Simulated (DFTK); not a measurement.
The system is HfS2.

```xyz
3
Lattice="3.6397 0.0000 0.0000 -1.8198 3.1520 0.0000 0.0000 0.0000 6.0556" Properties=species:S:1:pos:R:3 pbc="T T T"
Hf    0.0000    0.0000    0.0000
S     0.0000    2.1014    1.4294
S     1.8198    1.0507    4.6262
```

The cell is a database's computed one.

Base run:

```yaml
Program: DFTK 0.8.2
Functional: BLYP
Potentials_or_basis: SG15 1.2 (PBE)
Cutoff: 1225 eV
k_mesh: 7 × 7 × 4
Occupations: fermi-dirac, width 0.05 eV
Spin: no spin polarisation
```

Its results: band gap on the k mesh 1.23 eV, indirect (least direct gap 1.89 eV); pressure 4.6 GPa; largest force 0.320 eV/Å.

Problem. The run is repeated on the same cell with these changes: functional from BLYP to AM05. What comes out?

Solution. Band gap on the k mesh 1.15 eV, indirect (least direct gap 1.84 eV); pressure -0.6 GPa; largest force 0.008 eV/Å.

AM05 binds more tightly than BLYP, so the same cell stands under less pressure.

Caveats: the potentials were made for another functional, which shifts forces and pressure; spin-orbit coupling is left out, which moves the levels of the heavy elements; an odd mesh through Γ misses points on the zone boundary, where band edges often lie; this functional lacks dispersion, which binds the layers, so the pressure and a relaxed spacing across them are unreliable.

Wall time of the runs with 3 atoms in the input: BLYP single point, 8 min; AM05 single point, 8.1 min. They ran on one thread of Intel Xeon Platinum 8259CL (Skylake/Cascade Lake). Launch command: `julia --threads=1 run.jl`. This isn't a like-for-like benchmark. The hosts were shared, so the times are rough.
